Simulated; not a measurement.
A run of the program:

input.yaml

```yaml
crystal:
  lattice:
    - [0.0, 2.849, 2.849]
    - [2.849, 0.0, 2.849]
    - [2.849, 2.849, 0.0]
  atoms:
    - { symbol: Yb, position: [0.0, 0.0, 0.0], spin: 1.0 }
    - { symbol: As, position: [0.5, 0.5, 0.5] }
kpoints:
  mp_grid: { grid: [8, 8, 8] }
scf:
  occupations: { method: gaussian, width: 0.017 }
hamiltonian:
  xc: pbe
  pseudopotentials: { kind: all_electron, lapw: { basis_error: 0.001 } }
magnetization:
  spin_polarized: true
output:
  forces: true
  stress: true
  eigenvalues: true
```

Potentials or basis: all-electron LAPW, scalar-relativistic.

Run with:

```sh
$ dft run input.yaml --threads 2 --pin off --max-ram 6144MiB --backend cpu --events-out ev --progress --plain --runs-dir out
```

Hardware: 2 threads of Intel(R) Xeon(R) Platinum 8375C CPU @ 2.90GHz (Ice Lake) (shared host).

Q: How long does it take, and how much memory?

A: Wall time 35 s on 2 threads of Intel(R) Xeon(R) Platinum 8375C CPU @ 2.90GHz (Ice Lake), on a shared host, peak memory 0.52 GiB. Counts: scf iterations 27, plane waves 459, k points 29, bands 35.
